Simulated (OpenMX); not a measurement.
Crystal: AlP.

```
P Al
1.0
     0.00000    2.72550    2.72550
     2.72550    0.00000    2.72550
     2.72550    2.72550    0.00000
P Al
1 1
Cartesian
  4.0882 4.0882 4.0882
  0.0000 0.0000 0.0000
```

```yaml
Program: OpenMX 3.8.5
Task: single point
Functional: PBE
Potentials_or_basis: OpenMX 2013 PBE set, P7.0-s2p2d1f1, Al7.0-s2p2d1, grid cutoff 260 Ry
k_mesh: 9 × 9 × 9
Occupations: fermi-dirac, width 0.05 eV
Spin: no spin polarisation
```

On this cell: pressure 3.4 GPa; largest force zero by symmetry; band gap on the k mesh 1.74 eV, indirect (least direct gap 3.51 eV).

The same run follows on a disturbed copy (atoms moved at random, drawn with an rms of 0.05 Å):

```
P Al
1.0
     0.00000    2.72550    2.72550
     2.72550    0.00000    2.72550
     2.72550    2.72550    0.00000
P Al
1 1
Direct
  0.76755 0.74862 0.73092
  0.00388 0.99124 0.99849
```

Q: What does the disturbed cell give?

A: The energy moves by +11.6 meV/atom; pressure 3.5 GPa; largest force 0.727 eV/Å; band gap on the k mesh 1.55 eV, indirect (least direct gap 3.34 eV).

Forces in eV/Å, atoms in the order of the input:
```
P    0.321  0.166 -0.631
Al  -0.320 -0.168  0.631
```

Caveats: an odd mesh through Γ misses points on the zone boundary, where band edges often lie; the basis of atomic orbitals isn't converged, which shifts pressures, moduli and gaps.

Run times: of two timed runs behind this (PBE single point; inputs of 2 atoms), the shorter needed 40 s of wall time and the longer 43 s, on one thread of Arm Neoverse V2. Launch command: `openmx AlP.dat -nt 1 > AlP.std`. The hosts were shared with other jobs, which can slow a run.
